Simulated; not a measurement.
CaSi:

```xyz
4
Lattice="2.2950 -5.3975 0.0000 2.2950 5.3975 0.0000 0.0000 0.0000 3.9100" Properties=species:S:1:pos:R:3 pbc="T T T"
Ca    2.2950    1.5113    0.9775
Ca    2.2950   -1.5113    2.9325
Si    2.2950    4.6418    0.9775
Si    2.2950   -4.6419    2.9325
```

Base run:

| Item | Value |
| --- | --- |
| Program | unnamed code |
| Functional | r2SCAN |
| Potentials or basis | all-electron LAPW, scalar-relativistic |
| Cutoff | 167 eV (chosen from the basis error) |
| Basis error allowed | 0.002 eV/atom |
| k mesh | 6 × 6 × 7 |
| Occupations | fermi-dirac, width 0.05 eV |
| Spin | no spin polarisation |

Its results: pressure -1.4 GPa; largest force 0.274 eV/Å.

**Question.** The run is repeated on the same cell with these changes: functional from r2SCAN to PBEsol. What comes out?

**Answer.** Pressure -2.8 GPa; largest force 0.200 eV/Å.

Wall times with 4 atoms in the input: PBEsol band structure, 27 s; r2SCAN band structure, 28 s. They ran on 2 threads of Intel Xeon at 2.5 GHz (Skylake/Cascade Lake). This isn't a like-for-like benchmark. The hosts were shared, so the times are rough. The program was a development build.
